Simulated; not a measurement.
## CaF2: stationary points along a deformation path

These are results of DFT r2SCAN, scalar-relativistic, plane waves, PAW, not measurements. The runs took a 500 eV cutoff, a Γ-centred 8×8×8 mesh and Gaussian smearing (0.05 eV). No spin polarisation. Energies are free energies at this smearing, counted from the undisturbed cell; pressure is positive in compression.

The starting cell (relaxed at this level):

```xyz
3
Lattice="0.0000 2.7194 2.7194 2.7194 0.0000 2.7194 2.7194 2.7194 0.0000" Properties=species:S:1:pos:R:3 pbc="T T T"
Ca    0.0000    0.0000    0.0000
F     1.3597    1.3597    1.3597
F     4.0792    4.0792    4.0792
```

At fixed volume and fractional coordinates, lengths along (0.000, 0.000, 1.000) are scaled against those across it; ρ is that ratio over its starting value. V = 13.408 Å³/atom. Δσ is the stress along the axis less the mean stress across it (compression positive).

| ρ | ΔE (meV/atom) | Δσ (GPa) | space group |
| --- | --- | --- | --- |
| 0.650 | 800.2 | 81.74 | I4/mmm |
| 0.707 | 477.7 | 56.96 | I4/mmm |
| 0.780 | 227.5 | 35.44 | I4/mmm |
| 0.850 | 93.1 | 21.20 | I4/mmm |
| 0.920 | 24.0 | 10.37 | I4/mmm |
| 0.960 | 5.7 | 5.02 | I4/mmm |
| 1.000 | 0.0 | 0.00 | Fm-3m |
| 1.050 | 8.2 | -6.07 | I4/mmm |
| 1.100 | 31.7 | -12.10 | I4/mmm |
| 1.200 | 120.1 | -24.62 | I4/mmm |
| 1.300 | 259.4 | -38.19 | I4/mmm |
| 1.414 | 477.1 | -55.12 | I4/mmm |
| 1.500 | 680.7 | -68.77 | I4/mmm |

**Question.** How does the stress give the slope of the energy, and where is the energy stationary?

**Answer.** Along the path d ln(length) is 2/3 d ln ρ on the axis and −1/3 d ln ρ across it, so dE/d ln ρ = −(2/3) V Δσ: the energy falls with ρ where Δσ is positive. Δσ vanishes or changes sign at ρ = 1.000 (Fm-3m), a minimum at 0.0 meV/atom. Pairs of stationary points between two samples would go unseen, and could change a minimum read from distant neighbours into a maximum. At ρ = 1.000 the cell is cubic, where symmetry alone makes the stress isotropic and the slope zero.

**Question.** Which shear constant sets the curvature at ρ = 1?

**Answer.** For a cubic crystal E/V = (2/3) C (ln ρ)² with C = C′ = (C11 − C12)/2, so Δσ = −2C ln ρ. The parabola of Δσ against ln ρ through ρ = 0.960, 1 and 1.050 gives C ≈ 62 GPa with the ions clamped, rough because the steps are large.

**Question.** Integrate that slope from ρ = 1 to 0.850 by the trapezoid rule.

**Answer.** With V/N in Å³ and 1 eV/Å³ = 160.2 GPa the slopes at ρ = 1.000, 0.960, 0.920, 0.850 are 0, -280, -579, -1183 meV/atom per unit of ln ρ. The steps add 5.7 + 18.3 + 69.7 = 93.7 meV/atom, against 93.1 from the energies; the trapezoid rule misses the curvature of the slope within each step.

Cost: 13 runs of about 1 core-minutes in all, on Arm Neoverse V2 (shared hosts).